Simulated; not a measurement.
## BaH2: do the settings matter for the field gradients?

Cell: an entry of the Crystallography Open Database (COD), its atoms then relaxed with PBE in this cell.

Space group Pnma (No. 62); a = 6.7920, b = 4.1680, c = 7.8580 Å.

```csv
site,Wyckoff,site symmetry,x,y,z
Ba,4c,.m.,0.2606,0.2500,0.8882
H5,4c,.m.,0.0279,0.2500,0.1812
H9,4c,.m.,0.6459,0.2500,0.9282
```

One atom of each set is listed.

Reference run. Computed with an electronic-structure code: DFT, PBE, plane waves and PAW, scalar-relativistic, 420 eV cutoff, Γ-centred 4×7×4 k-points, Fermi–Dirac smearing 0.02 eV.

Problem. The input is changed as follows: `total_charge`: not typed → -1; `scf.occupations.method`: fermi_dirac → methfessel_paxton; `scf.occupations.width`: 0.02 → 0.05. What happens to V_zz (10²¹ V/m²) and η?

Solution. 

| site | V_zz reference | η reference | V_zz changed | η changed |
| --- | --- | --- | --- | --- |
| Ba | 5.16 | 0.81 | -4.54 | 0.92 |
| H5 | -0.026 | 0.38 | -0.037 | 0.83 |
| H9 | 0.056 | 0.56 | 0.071 | 0.82 |

The largest change of V_zz along a kept axis is on H9, from 0.056 to 0.071. The whole tensor moves most on Ba, by 0.87 along its most changed direction. On Ba the largest principal value lies along another axis in the second run, so the two V_zz can't be compared directly. The changed cell holds a charge of -1 on a uniform background, so it isn't the neutral crystal. It has an odd number of electrons and no spin polarisation, so the extra carrier is shared by both spins and spread out, where a real one carries spin and can localise. The gap no longer holds the Fermi energy in the changed run, so its gradients also hang on the k-mesh and the smearing.

On the reference run: Without spin–orbit coupling (the program notes it for Ba) the gradients can shift by some per cent, and by up to a factor of two, as the program warns.

Run times: of two timed runs behind this (inputs of 12 atoms), the shorter needed 29 s of wall time and the longer 2 min, on one thread of Arm Neoverse N1 or Arm Neoverse V2. Launch command: `dft run input.yaml --threads 1 --pin off --max-ram 2560MiB --backend cpu --events-out ev --progress --plain --runs-dir out`. The hosts were shared, and the program was a development build.
